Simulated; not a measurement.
CaAlF₅, one structure, two calculations

Cell: a Materials Project structure (computed, not necessarily an observed phase), taken as it stands.

```yaml
crystal:
  lattice:
    - [4.36494, -3.15336, 0.00000]
    - [4.36494, 3.15336, 0.00000]
    - [-3.08330, 0.00000, 6.63853]
  atoms:
    - { symbol: Ca, position: [0.54507, 0.45493, 0.75000] }
    - { symbol: Ca, position: [0.45493, 0.54507, 0.25000] }
    - { symbol: Al, position: [0.00000, 0.00000, 0.00000] }
    - { symbol: Al, position: [0.00000, 0.00000, 0.50000] }
    - { symbol: F, position: [0.20419, 0.23948, 0.11364] }
    - { symbol: F, position: [0.76052, 0.79581, 0.38636] }
    - { symbol: F, position: [0.79581, 0.76052, 0.88636] }
    - { symbol: F, position: [0.23948, 0.20419, 0.61364] }
    - { symbol: F, position: [0.05943, 0.94057, 0.25000] }
    - { symbol: F, position: [0.94057, 0.05943, 0.75000] }
    - { symbol: F, position: [0.27190, 0.70500, 0.52775] }
    - { symbol: F, position: [0.29500, 0.72810, 0.97225] }
    - { symbol: F, position: [0.72810, 0.29500, 0.47225] }
    - { symbol: F, position: [0.70500, 0.27190, 0.02775] }
```

Sites (sets of like atoms) are named by element and the number of their first atom in this list.

First run. Computed with an electronic-structure code: DFT, PBE, plane waves and PAW, scalar-relativistic, 420 eV cutoff, Γ-centred 4×4×3 k-points, Fermi–Dirac smearing 0.02 eV.

```
site  atom  V_zz (10²¹ V/m²)     η
  Ca     1             -2.05  0.78
  Al     3              2.41  0.86
  F5     5              8.28  0.08
  F9     9              9.96  0.54
 F11    11              6.61  0.75
```

Second run. The same atoms and settings, except that the functional is r2SCAN and the cutoff is 500 eV.

Question: What does the second run give?

Answer: 

| site | atom | V_zz | η | change of V_zz |
| --- | --- | --- | --- | --- |
| Ca | 1 | -2.13 | 0.79 | -0.08 |
| Al | 3 | 2.36 | 0.87 | -0.05 |
| F5 | 5 | 7.94 | 0.09 | -0.34 |
| F9 | 9 | 9.85 | 0.54 | -0.11 |
| F11 | 11 | 6.46 | 0.73 | -0.15 |

The largest change of V_zz is on F5, from 8.28 to 7.94. In per cent, |V_zz| changes by +4 on Ca, -2 on Al, -4 to -1 on F (all sites that start above 0.5).

For the first run: The largest force is 0.3 eV/Å, so the atoms aren't at the calculated equilibrium and relaxing them would move these values.
For the second run: With these PAW files V_zz is typically within 2 to 3 % of all-electron values, but misses above 10 % occur on Al.

Timing: of two timed runs behind this (inputs of 14 atoms), the shorter took 9.5 s of wall time and the longer 19 s, on one thread of Intel Xeon 6975P-C (Granite Rapids). Launch command: `dft run input.yaml --threads 1 --pin off --max-ram 2560MiB --backend cpu --events-out ev --progress --plain --runs-dir out`. The hosts were shared, so the times are rough. The program was a development build.
